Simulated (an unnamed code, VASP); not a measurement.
## K2S: VASP beside the unnamed code

```xyz
3
Lattice="0.0000 3.7069 3.7069 3.7069 0.0000 3.7069 3.7069 3.7069 0.0000" Properties=species:S:1:pos:R:3 pbc="T T T"
K     1.8535    1.8535    1.8535
K     5.5604    5.5604    5.5604
S     0.0000    0.0000    0.0000
```

The cell is a database's computed one.

Alike in both runs: task single point; functional RPBE; k mesh 6 × 6 × 6; occupations gaussian, width 0.05 eV; no spin polarisation.

```csv
,VASP,unnamed code
version,VASP 6.6.1,unnamed code
potentials or method,"VASP PAW PBE potentials, release 64 (K_sv, S)",unnamed-code PAW
plane-wave cutoff (eV),520,420
valence electrons in the cell,24,24
```

```csv
,VASP,unnamed code,unnamed code less VASP
gap on the k mesh at the Fermi level (eV),2.63,2.63,-0.001
least direct gap on the mesh (eV),2.82,2.82,+0.001
pressure (GPa),1.6,1.6,-0.03
```

Caveats: the PAW data sets were made with another functional, which shifts forces and pressure a little (VASP); the PAW data sets come from PBE, with cores solved anew for the run's functional, which leaves a small shift of forces and pressure (unnamed code). A k mesh can miss the band edges. RPBE gaps usually lie below the measured ones, often by a third to a half.

Time and hardware:

- unnamed code: 0.75 s of wall time on 2 threads of an Arm Neoverse V2, started by `dft run input.yaml --threads 2 --pin off --max-ram 5632MiB --backend cpu --events-out ev --progress --plain --runs-dir out`.

Each run was timed once on a shared host, so it is rough. A run may also have computed things that aren't shown. The unnamed code was a development build.
